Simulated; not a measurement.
**SnF3: stable or not**

It was relaxed at this level from a measured cell (COD).

Theory: DFT PBE, scalar-relativistic, plane waves, PAW. Cutoff 420 eV, Γ-centred 6×6×6 mesh (8-atom cell), Gaussian smearing of 0.02 eV, no spin polarisation.

```cif
data_structure
_symmetry_space_group_name_H-M 'P 1'
_symmetry_Int_Tables_number 1
_cell_length_a 6.2228
_cell_length_b 6.2228
_cell_length_c 6.2228
_cell_angle_alpha 60.000
_cell_angle_beta 60.000
_cell_angle_gamma 60.000
_cell_volume 170.39
loop_
_atom_site_label
_atom_site_type_symbol
_atom_site_fract_x
_atom_site_fract_y
_atom_site_fract_z
_atom_site_occupancy
Sn1 Sn 0.00000 0.00000 0.00000 1
Sn2 Sn 0.50000 0.50000 0.50000 1
F1 F 0.72805 0.27195 0.27195 1
F2 F 0.27195 0.72805 0.27195 1
F3 F 0.27195 0.72805 0.72805 1
F4 F 0.72805 0.27195 0.72805 1
F5 F 0.27195 0.27195 0.72805 1
F6 F 0.72805 0.72805 0.27195 1
```

The zero of energy is the elements' standard structures at the same level (F₂ as a molecule); no fitted shifts are applied. The references include grey tin.

**Question.** These tests were run: energy against the elements; phonons at Γ; elastic tensor. What do they show?

**Answer.**

```tsv
test	result
energy against the elements	−2.413 eV/atom
phonons at Γ	imaginary modes down to 19i cm⁻¹
elastic tensor	least eigenvalue 5 GPa
```

It fails one test: phonons at Γ. So it isn't even a local minimum.

The run for the phonons used a 6×6×6 k mesh. The run for the elastic tensor used a 6×6×6 k mesh.

Wall-clock times, where recorded: PBE single point (8 atoms), 2.4 s; PBE cell relaxation (2 runs, 8 atoms), 12 to 25 s each; PBE elastic-constant run (8 atoms), 3.2 min; PBE phonon run, 5.7 min. They ran on one thread of AMD EPYC 7R43 (Zen 3). Each time covers all that its run computed. The hosts were shared with other jobs. The program was a development build.
